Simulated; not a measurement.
HCl (Fmmm), a vibration from a frozen displacement

The calculation used an electronic-structure code, DFT PBEsol, scalar-relativistic, plane waves, PAW. Settings: plane waves to 420 eV, k-mesh 16×16×16 (Γ-centred), Gaussian smearing 0.15 eV. No spin polarisation. Energies are free energies at this smearing, counted from the undisturbed cell; pressure is positive in compression.

The undisturbed cell (as given, not relaxed at this level; it stands at -10.8 GPa, and it needn't be the usual structure):

```yaml
crystal:
  lattice:
    - [0.00000, 2.67500, 2.85500]
    - [2.51500, 0.00000, 2.85500]
    - [2.51500, 2.67500, 0.00000]
  atoms:
    - { symbol: H, position: [0.00000, 0.00000, 0.00000] }
    - { symbol: Cl, position: [0.50000, 0.50000, 0.50000] }
```

Every H atom is moved by x along the Cartesian unit vector (0.707, 0.707, 0.000); the cell and all other atoms stay fixed. The cell's volume is 38.41 Å³; the moved atoms weigh 1.008 u together and the others 35.450 u. Some rows repeat others by symmetry and weren't run.

| x (Å) | ΔE (meV/cell) | total force on the moved atoms along the move (eV/Å) | pressure (GPa) |
| --- | --- | --- | --- |
| -0.2000 | -98.81 | -0.9569 | -10.8412 |
| -0.1750 | -76.21 | -0.8503 | -10.8283 |
| -0.1500 | -56.34 | -0.7383 | -10.8177 |
| -0.1250 | -39.33 | -0.6218 | -10.8092 |
| -0.1000 | -25.28 | -0.5018 | -10.8026 |
| -0.0750 | -14.27 | -0.3788 | -10.7976 |
| -0.0500 | -6.35 | -0.2537 | -10.7941 |
| -0.0250 | -1.59 | -0.1272 | -10.7920 |
| 0.0000 | 0.00 | 0.0000 | -10.7913 |
| 0.0250 | -1.59 | 0.1272 | -10.7920 |
| 0.0500 | -6.35 | 0.2537 | -10.7941 |
| 0.0750 | -14.27 | 0.3788 | -10.7976 |
| 0.1000 | -25.28 | 0.5018 | -10.8026 |
| 0.1250 | -39.33 | 0.6218 | -10.8092 |
| 0.1500 | -56.34 | 0.7383 | -10.8177 |
| 0.1750 | -76.21 | 0.8503 | -10.8283 |
| 0.2000 | -98.81 | 0.9569 | -10.8412 |

Q: What frequency belongs to this motion?

A: The force constant is k = −dF/dx = -5.088 eV/Å², from the parabola through x = -0.0250, 0 and 0.0250. In every cell the moved atoms swing against the rest, so the mass is μ = m₁m₂/(m₁ + m₂) = 0.980 u, and ν̃ = 521.5 cm⁻¹ × √(|k|/μ) = 1188i cm⁻¹, at this cell's pressure of -10.8 GPa. The pattern needn't be a normal mode: ν̃² is then a weighted mean of the squared nonzero frequencies at the zone centre of this cell, so it lies between the lowest and the highest of them, and at least one of them is imaginary.

Q: Where does the displacement stop?

A: Not within the scan: the energy still falls at its end, so along this line the minimum lies further out.

No gap shows at this level, though a semilocal functional can close a small gap that the real compound has; without a gap these slopes depend on the k mesh and the smearing.

Timing: 9 of the runs behind this (PBEsol single point; inputs of 2 atoms) needed 8.4 to 30 s of wall time each (median 26 s), on one thread of Arm Neoverse V2. Launch command: `dft run input.yaml --threads 1 --pin off --max-ram 2560MiB --backend cpu --events-out ev --progress --plain --runs-dir out`. The hosts were shared, so the times are rough. The program was a development build.
